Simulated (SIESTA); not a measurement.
ZrO2:

```
Zr O
1.0
     0.00000    2.54507    2.54507
     2.54507    0.00000    2.54507
     2.54507    2.54507    0.00000
Zr O
1 2
Direct
  0.00000 0.00000 0.00000
  0.75000 0.75000 0.75000
  0.25000 0.25000 0.25000
```

Measurements of this composition are mostly on another form, of space group No. 14.

| Property | Result |
| --- | --- |
| Program | SIESTA 5.4.2 |
| Task | single point |
| Functional | PBE |
| Potentials or basis | PseudoDojo 0.4 standard (PBE files) |
| Basis | DZP (energy shift 0.003 Ry; two zetas on semicore shells) |
| Grid cutoff | 800 Ry |
| Energy shift | 0.003 Ry |
| k mesh | 9 × 9 × 9 |
| Occupations | fermi-dirac, width 0.05 eV |
| Spin | no spin polarisation |

On this cell: pressure 9.8 GPa; largest force zero by symmetry; band gap on the k mesh 3.19 eV, indirect (least direct gap 3.68 eV).

The same run follows on a disturbed copy (atoms moved at random, drawn with an rms of 0.05 Å):

```
Zr O
1.0
     0.00000    2.54507    2.54507
     2.54507    0.00000    2.54507
     2.54507    2.54507    0.00000
Zr O
1 2
Direct
  0.98815 0.99609 0.01853
  0.75562 0.75533 0.73416
  0.25432 0.26090 0.23340
```

Problem. What does the disturbed cell give?

Solution. The energy moves by +13.5 meV/atom; pressure 11.0 GPa; largest force 0.781 eV/Å; band gap on the k mesh 3.27 eV, indirect (least direct gap 3.74 eV).

Forces on the atoms (eV/Å):
```
Zr  -0.415 -0.352  0.560
O    0.412  0.226 -0.237
O    0.007  0.126 -0.319
```

Stress tensor (GPa, compression positive):
```
10.98  0.03 -0.47
 0.03 11.02 -1.11
-0.47 -1.11 10.90
```

Caveats: an odd mesh through Γ misses points on the zone boundary, where band edges often lie; the basis of atomic orbitals isn't converged, which shifts pressures, moduli and gaps.

Timing: of two timed runs behind this (PBE single point; inputs of 3 atoms), the shorter needed 61 s of wall time and the longer 63 s, on one thread of Arm Neoverse V1. Launch command: `siesta < ZrO2.fdf > ZrO2.out 2>&1`. The hosts were shared, so the times are rough.
